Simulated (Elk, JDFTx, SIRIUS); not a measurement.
# GaSb: energy against volume and a worked fit

```
Sb Ga
1.0
     0.00000    3.05900    3.05900
     3.05900    0.00000    3.05900
     3.05900    3.05900    0.00000
Sb Ga
1 1
Direct
  0.75000 0.75000 0.75000
  0.00000 0.00000 0.00000
```

The cell was scaled at fixed shape and fractions and run with Elk, all-electron APW+lo, large basis; LDA, k mesh 8 × 8 × 8 on the cell of 2 atoms, fermi-dirac occupations of 0.05 eV, no spin polarisation, no spin-orbit coupling. Energies are those that the program minimises, any entropy of the smearing included. For a metal such a mesh isn't converged to the digits shown.

| V (Å³/atom) | energy over the lowest row (meV/atom) |
| --- | --- |
| 26.9071 | 3.60 |
| 27.4796 | 0.00 |
| 28.0520 | ? |
| 28.6245 | 4.80 |
| 29.1970 | 12.47 |
| 29.7695 | 23.14 |
| 30.3420 | 36.51 |

Task: Fit the third-order Birch-Murnaghan form, give V0, B0 and B′, and predict the energy left open.

Result: With y = (V0/V)^(2/3), E = E0 + (9 V0 B0/16) [(y - 1)³ B′ + (y - 1)² (6 - 4y)]. Least squares through the rows shown give V0 = 27.6847 Å³/atom, E0 = -0.27 meV, B0 = 54.15 GPa (1 eV/Å³ = 160.218 GPa) and B′ = 4.18, with a largest miss of 0.02 meV. At V = 28.0520 the form with these constants gives 0.53 meV; the run gave 0.53 meV an atom. Other set-ups at this level, from all their volumes (Å³/atom, GPa): JDFTx, PseudoDojo-SR-LDA-0.4.1-standard with smoothed tails: V0 27.646, B0 54.67; SIRIUS, all-electron FP-LAPW, apw+lo standard: V0 27.655, B0 52.79.

The energy well is smooth and anharmonic: B′ of 4.18 means the crystal stiffens on compression and softens on expansion. In zinc-blende GaSb the cohesion comes from filled, weakly polar sp³ bonds. Shortening them raises the kinetic energy and Pauli repulsion steeply, while stretching them loses orbital overlap more gradually. The long bonds between these large atoms, with their diffuse valence orbitals, also explain a bulk modulus well below those of the lighter III-V phosphides and nitrides.

The equilibrium volume lies somewhat below the measured one, as expected from the overbinding of LDA. The three set-ups agree closely on V0 but spread relatively more in B0, since a curvature magnifies small differences in energy that barely move the minimum.

The open point lies between fitted volumes, so its recovery confirms a good interpolation but hardly tests B′. With most of the rows on the expanded side, the fit gives little support for extrapolation to strong compression, where GaSb in any case leaves the tetrahedral structure for a denser metallic phase.

Wall times with 2 atoms in the input, where recorded: LDA equation of state in Elk, 11 min on 4 threads of Arm Neoverse V1. The times give a sense of scale. The hosts were shared with other jobs, which can slow a run.
